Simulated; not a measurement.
The system is CaH2O2 (Portlandite).

```xyz
5
Lattice="3.5890 0.0000 0.0000 -1.7945 3.1082 0.0000 0.0000 0.0000 4.9110" Properties=species:S:1:pos:R:3 pbc="T T T"
Ca    0.0000    0.0000    0.0000
O     1.7945    1.0361    1.1497
O     0.0000    2.0721    3.7613
H     1.7945    1.0361    2.1044
H     0.0000    2.0721    2.8066
```

| Property | Result |
| --- | --- |
| Program | unnamed code |
| Task | relaxation of cell and atoms |
| Functional | PBEsol |
| Potentials or basis | built-in PAW |
| Cutoff | 420 eV (not typed: the program's choice for these potentials) |
| k mesh | 9 × 9 × 6 |
| Occupations | fermi-dirac, width 0.05 eV |
| Spin | no spin polarisation |

At the start: volume 10.96 Å³/atom.

Problem. How do energy, volume and symmetry change on relaxing?

Solution. It ends after 9 steps and the volume is 10.48 Å³/atom (-4.4 %); space group P-3m1 (No. 164, to 0.05 Å).

Step by step:
| step | energy change (eV) | largest force (eV/Å) | volume (Å³) |
| --- | --- | --- | --- |
| 1 | 0.0000 | 1.0904 | 54.78 |
| 2 | -0.0349 | 0.3364 | 52.61 |
| 3 | -0.0360 | 0.0369 | 52.87 |
| 4 | -0.0370 | 0.0132 | 52.70 |
| 5 | -0.0369 | 0.0004 | 52.73 |
| 6 | -0.0311 | 0.0021 | 52.73 |
| 7 | -0.0324 | 0.0021 | 52.42 |
| 8 | -0.0326 | 0.0002 | 52.39 |
| 9 | -0.0314 | 0.0006 | 52.39 |

Final structure:
```
Ca O H
1.0
     3.56108    0.00000    0.00000
    -1.78054    3.08399    0.00000
     0.00000    0.00000    4.77021
Ca O H
1 2 2
Direct
  0.00000 0.00000 0.00000
  0.66667 0.33333 0.23873
  0.33333 0.66667 0.76127
  0.66667 0.33333 0.44318
  0.33333 0.66667 0.55682
```

Caveat: the plane-wave basis is chosen anew once the cell has moved, so the energies of steps on either side of that aren't comparable; the pressure holds a Pulay correction of +0.6 GPa for the finite cutoff; the PAW data sets come from PBE, with cores solved anew for the run's functional, which leaves a small shift of forces and pressure.

Timing: the PBEsol cell relaxation behind this (5 atoms in its input) needed 15 s of wall time on 2 threads of Intel Xeon at 2.7 GHz, with a peak memory of 0.39 GiB. Launch command: `dft run input.yaml --threads 2 --pin off --max-ram 5632MiB --backend cpu --events-out ev --progress --plain --runs-dir out`. The host was shared, and the program was a development build.
